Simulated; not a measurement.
# PdRh under changes of volume

One of the cells (14.811 Å³/atom); the others are scaled copies at fixed shape and fractional positions:

```xyz
2
Lattice="1.3792 0.7963 4.4952 -1.3792 0.7963 4.4952 0.0000 -1.5926 4.4952" Properties=species:S:1:pos:R:3 pbc="T T T"
Pd    0.0000    0.0000    0.0000
Rh    0.0000    0.0000    6.7429
```

The cell comes from a database or a generator and needn't be the stable form of this composition.

| Property | Result |
| --- | --- |
| Program | unnamed code |
| Functional | r2SCAN |
| Potentials or basis | all-electron LAPW, scalar-relativistic |
| Cutoff | 265 eV (chosen from the basis error) |
| Basis error allowed | 0.001 eV/atom |
| k mesh | 11 × 11 × 11 |
| Occupations | fermi-dirac, width 0.05 eV |
| Spin | no spin polarisation |

| volume (Å³/atom) | energy over the lowest point (meV/atom) | pressure (GPa) |
| --- | --- | --- |
| 13.922 | 7.18 | 6.7 |
| 14.218 | 0.00 | 1.4 |
| 14.515 | 2.00 | -3.3 |
| 14.811 | 12.05 | -7.3 |
| 15.107 | 29.14 | -10.9 |
| 15.403 | ? | ? |
| 15.699 | 80.97 | -16.7 |

**Question.** What does the run at 15.403 Å³/atom give?

**Answer.** Energy over the lowest point 52.37 meV/atom; pressure -14.0 GPa.

Worked out: A Birch-Murnaghan fit of order 3 (a polynomial in V^(-2/3)) to the other rows has its minimum at 14.30 Å³/atom with B0 = V·E''(V) = 231 GPa and B' = 5.4 at fixed shape and positions, which overstates the stiffness. It gives 52.37 meV/atom at 15.403 Å³/atom, against the run's 52.37, and -dE/dV = -14.1 GPa, against -14.0.

Energies are extrapolated to zero smearing.

Timing: 7 timed runs behind this (r2SCAN single point; inputs of 2 atoms) took 28 to 30 s of wall time each (median 28 s), on one thread of AMD EPYC 9R45 (Zen 5). Launch command: `dft run input.yaml --threads 1 --pin off --max-ram 3072MiB --backend cpu --events-out ev --progress --plain --runs-dir out`. The hosts were shared with other jobs. The program was a development build.
